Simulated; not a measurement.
**LaSb: pressure against volume**

A database entry relaxed whole under r2SCAN (Fm-3m):

```
CELL_PARAMETERS angstrom
0.00000 3.28138 3.28138
3.28138 0.00000 3.28138
3.28138 3.28138 0.00000
ATOMIC_POSITIONS crystal
La 0.00000 0.00000 0.00000
Sb 0.50000 0.50000 0.50000
```

The cell was scaled uniformly, its shape held, and the atoms relaxed at each volume with plane-wave PAW DFT (r2SCAN, 500 eV, 9×9×9 Γ-centred mesh, fermi-dirac occupations of width 0.100 eV; no spin, no spin-orbit coupling). One row is withheld.

```json
{"volume (Å³/atom)": "33.212", "energy over the lowest (meV/atom)": "24.5", "pressure (GPa)": "3.86"}
{"volume (Å³/atom)": "33.919", "energy over the lowest (meV/atom)": "10.6", "pressure (GPa)": "2.44"}
{"volume (Å³/atom)": "34.626", "energy over the lowest (meV/atom)": "?", "pressure (GPa)": "?"}
{"volume (Å³/atom)": "35.332", "energy over the lowest (meV/atom)": "0.0", "pressure (GPa)": "0.00"}
{"volume (Å³/atom)": "36.039", "energy over the lowest (meV/atom)": "2.3", "pressure (GPa)": "-1.05"}
{"volume (Å³/atom)": "36.746", "energy over the lowest (meV/atom)": "8.9", "pressure (GPa)": "-1.99"}
{"volume (Å³/atom)": "37.452", "energy over the lowest (meV/atom)": "19.6", "pressure (GPa)": "-2.85"}
```

Q: Fit the pressures of the other rows to the third-order Birch-Murnaghan form.

A: With f = [(V₀/V)^(2/3) − 1]/2 and P = 3B₀f(1 + 2f)^(5/2)[1 + 3(B₀′ − 4)f/2], least squares gives V₀ = 35.33 Å³ an atom, B₀ = 55.1 GPa and B₀′ = 4.0; the rows miss the fit by less than 0.01 GPa. The slope of the energies differs from these pressures by less than 0.05 GPa.

Q: What does the withheld row hold?

A: The fit gives 1.16 GPa at 34.626 Å³; the run gave 1.16 GPa and 2.6 meV an atom.

Caveats: the shape of the cell was held; 0 K, fixed nuclei; the symmetry was kept, and this need not be the phase that is stable at 0 K; one mesh for all volumes; pressure is positive in compression.

Run times: 8 timed runs behind this (inputs of 2 atoms) took 6 to 13 s of wall time each (median 6.5 s), on 2 threads of Intel Xeon Platinum 8488C (Sapphire Rapids). Launch command: `dft run input.yaml --threads 2 --pin off --max-ram 5632MiB --backend cpu --events-out ev --progress --plain --runs-dir out`. The hosts were shared with other jobs. The program was a development build.
